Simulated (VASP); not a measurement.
**HfPbO3 under changes of volume**

One of the cells (13.959 Å³/atom); the others are scaled copies at fixed shape and fractional positions:

```
Pb Hf O
1.0
     4.11725    0.00000    0.00000
     0.00000    4.11725    0.00000
     0.00000    0.00000    4.11725
Pb Hf O
1 1 3
Direct
  0.00000 0.00000 0.00000
  0.50000 0.50000 0.50000
  0.50000 0.50000 0.00000
  0.50000 0.00000 0.50000
  0.00000 0.50000 0.50000
```

The cell comes from a database or a generator and needn't be the stable form of this composition.

* Program: VASP 6.6.1
* Functional: r2SCAN
* Potentials or basis: VASP PAW PBE potentials, release 64 (Pb_d, Hf_pv, O)
* Cutoff: 520 eV
* k mesh: 6 × 6 × 6
* Occupations: gaussian, width 0.02 eV
* Spin: no spin polarisation

| volume (Å³/atom) | energy over the lowest point (meV/atom) | pressure (GPa) | gap on the mesh (eV) |
| --- | --- | --- | --- |
| 13.401 | ? | ? | ? |
| 13.680 | 3.97 | 4.1 | 2.95 |
| 13.959 | 0.00 | 0.2 | 2.94 |
| 14.238 | 2.50 | -3.3 | 2.90 |
| 14.517 | 10.78 | -6.5 | 2.84 |

Question: What does the run at 13.401 Å³/atom give?

Answer: Energy over the lowest point 15.11 meV/atom; pressure 8.5 GPa; gap on the mesh 2.96 eV.

Worked out: A Birch-Murnaghan fit of order 2 (a polynomial in V^(-2/3)) to the other rows has its minimum at 13.99 Å³/atom with B0 = V·E''(V) = 183 GPa. It gives 15.03 meV/atom at 13.401 Å³/atom, against the run's 15.11, and -dE/dV = 8.5 GPa, against 8.5. A parabola through the other rows of the gap, of slope 1.44 eV per unit of ln V there, extrapolates to 2.93 eV, against the run's 2.96.

Energies are extrapolated to zero smearing.

Caveats: the PAW data sets were made with another functional, which shifts forces and pressure a little; spin-orbit coupling is left out, which as a rule narrows the gap of such compounds by several tenths of an eV.

A mesh can miss the band edges.

Run times: 5 timed runs behind this (r2SCAN equation of state; inputs of 5 atoms) took 94 s to 2.4 min of wall time each (median 2.1 min), on 2 MPI ranks of Intel Xeon Platinum 8259CL (Skylake/Cascade Lake). Launch command: `mpirun -np 2 vasp_std > vasp.out`. The hosts were shared with other jobs.
